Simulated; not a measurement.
The system is NaFeAs.

```xyz
6
Lattice="3.8768 0.0000 0.0000 0.0000 3.8768 0.0000 0.0000 0.0000 7.3222" Properties=species:S:1:pos:R:3 pbc="T T T"
As    0.0000    1.9384    5.7573
As    1.9384    0.0000    1.5649
Fe    1.9384    1.9384    0.0000
Fe    0.0000    0.0000    0.0000
Na    1.9384    0.0000    4.7068
Na    0.0000    1.9384    2.6154
```

The cell is a database's computed one.

| Quantity | Value |
| --- | --- |
| Program | unnamed code |
| Task | relaxation of cell and atoms |
| Functional | BLYP |
| Potentials or basis | built-in PAW |
| Cutoff | 420 eV (not typed: the program's choice for these potentials) |
| k mesh | 7 × 7 × 4 |
| Occupations | fermi-dirac, width 0.05 eV |
| Spin | collinear spin, ferromagnetic start |
| Starting moments | [0.0, 0.0, 3.0, 3.0, 0.0, 0.0] μB |

At the start: volume 18.34 Å³/atom.

Q: Where does the relaxation end?

A: It ends after 7 steps and the volume is 18.77 Å³/atom (+2.4 %); space group P4/nmm (No. 129, to 0.05 Å); moment 3.96 μB per cell.

Step by step:
```
step  energy change (eV)  largest force (eV/Å)  volume (Å³)
   1              0.0000                0.2784       110.05
   2             -0.0157                0.0809       112.07
   3             -0.0170                0.0064       112.60
   4             -0.0171                0.0021       112.64
   5             -0.0178                0.0020       112.64
   6             -0.0178                0.0022       112.65
   7             -0.0178                0.0022       112.65
```

Final structure:
```
As Fe Na
1.0
     3.89027    0.00000    0.00000
     0.00000    3.89027    0.00000
     0.00000    0.00000    7.44313
As Fe Na
2 2 2
Direct
  0.00000 0.50000 0.79403
  0.50000 0.00000 0.20597
  0.50000 0.50000 0.00000
  0.00000 0.00000 0.00000
  0.50000 0.00000 0.64530
  0.00000 0.50000 0.35470
```

Caveat: the plane-wave basis is chosen anew once the cell has moved, so the energies of steps on either side of that aren't comparable; only a ferromagnetic start was run, and an antiferromagnetic order may lie lower in energy; the PAW data sets come from PBE, with cores solved anew for the run's functional, which leaves a small shift of forces and pressure.

The BLYP cell relaxation behind this (6 atoms in its input) took 49 s of wall time on 2 threads of Intel Xeon 6975P-C (Granite Rapids), with a peak memory of 0.66 GiB. Command: `dft run input.yaml --threads 2 --pin off --max-ram 5632MiB --backend cpu --events-out ev --progress --plain --runs-dir out`. The host was shared with other jobs. The program was a development build.
